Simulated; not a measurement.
Co:

```
Co
1.0
     2.47056    0.00000    0.00000
    -1.23528    2.13957    0.00000
     0.00000    0.00000    8.08823
Co
4
Cartesian
  1.2353 0.7132 6.0662
  0.0000 0.0000 4.0441
  0.0000 1.4264 2.0221
  0.0000 0.0000 0.0000
```

Base run:

* Program: an electronic-structure code
* Functional: PBEsol
* Potentials or basis: all-electron LAPW, scalar-relativistic
* Cutoff: 290 eV (chosen from the basis error)
* Basis error allowed: 0.002 eV/atom
* k mesh: 12 × 12 × 4
* Occupations: fermi-dirac, width 0.05 eV
* Spin: collinear spin, ferromagnetic start
* Starting moments: [2.0, 2.0, 2.0, 2.0] μB

Its results: pressure -5.8 GPa; net moment 6.59 μB per cell; site moments Co +1.70, +1.69 μB.

Problem. After a change of settings the same cell gave: pressure 4.6 GPa; net moment 6.61 μB per cell; site moments Co +1.71, +1.69 μB. Which change was it?
A. functional from PBEsol to PBE
B. functional from PBEsol to r2SCAN
C. functional from PBEsol to LDA

Solution. A.

PBE binds less tightly than PBEsol, so the same cell stands under more pressure.

Wall time of the runs with 4 atoms in the input: PBEsol band structure, 29 s; LDA band structure, 30 s; PBE band structure, 31 s; r2SCAN band structure, 50 s. They ran on 4 threads of Arm Neoverse V2. Each time covers all that its run computed. The hosts were shared, and the program was a development build.
